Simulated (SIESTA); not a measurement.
Here is a SIESTA 5.4.2 calculation.

The input MnI2.fdf:

```
SystemName                      MnI2
SystemLabel                     MnI2
NumberOfSpecies                 2
NumberOfAtoms                   3
%block ChemicalSpeciesLabel
  1  53 I
  2  25 Mn
%endblock ChemicalSpeciesLabel

LatticeConstant                 1.0 Ang
%block LatticeVectors
     4.1600000000     0.0000000000     0.0000000000
    -2.0800000000     3.6026656797     0.0000000000
     0.0000000000     0.0000000000     6.8200000000
%endblock LatticeVectors
AtomicCoordinatesFormat         Fractional
%block AtomicCoordinatesAndAtomicSpecies
     0.6666666667     0.3333333333     0.7500000000  1  I
     0.3333333333     0.6666666667     0.2500000000  1  I
     0.0000000000     0.0000000000     0.0000000000  2  Mn
%endblock AtomicCoordinatesAndAtomicSpecies

%block kgrid.MonkhorstPack
    7   0   0  0.0
    0   7   0  0.0
    0   0   4  0.0
%endblock kgrid.MonkhorstPack
XC.Functional                   GGA
XC.Authors                      PBE
PAO.BasisSize                   DZP
PAO.EnergyShift                 0.003 Ry
Mesh.Cutoff                     800 Ry
Spin                            polarized
%block DM.InitSpin
    1   0.000
    2   0.000
    3   4.000
%endblock DM.InitSpin
OccupationFunction              FD
ElectronicTemperature           0.05 eV
MaxSCFIterations                200
SCF.MustConverge                false
SCF.Mixer.Method                Pulay
SCF.Mixer.Weight                0.1
SCF.Mixer.History               10
SCF.DM.Tolerance                5.0e-05
SCF.H.Tolerance                 1.0e-03 eV
WriteForces                     true
Charge.Mulliken                 end
Charge.Hirshfeld                end
Charge.Voronoi                  end
SaveRho                         true
SaveElectrostaticPotential      true
%block PAO.Basis
  Mn 5
  n=3 0 2
    2.732 0.000
  n=4 0 2
    7.626 0.000
  n=3 1 2
    3.070 0.000
  n=4 1 1
    7.626
  n=3 2 2
    5.108 0.000
%endblock PAO.Basis
```

Potentials or basis: PseudoDojo 0.4 standard (PBE files), DZP (energy shift 0.003 Ry; two zetas on semicore shells).

Launch:

```console
$ siesta MnI2.fdf > MnI2.out 2>&1
```

(1) What does it give for the band gap on the k mesh?

(2) Estimate the site moments.

Results:

(1) 1.34 eV, indirect (least direct gap 1.49 eV).

(2) I +0.10; Mn +4.79 μB.

Caveat: spin-orbit coupling is left out, which moves the levels of the heavy elements; an odd mesh through Γ misses points on the zone boundary, where band edges often lie; the basis of atomic orbitals isn't converged, which shifts pressures, moduli and gaps.

Cost: the PBE single point behind this (3 atoms in its input) took 65 s on one thread of Arm Neoverse V1. The host was shared with other jobs, which can slow a run.
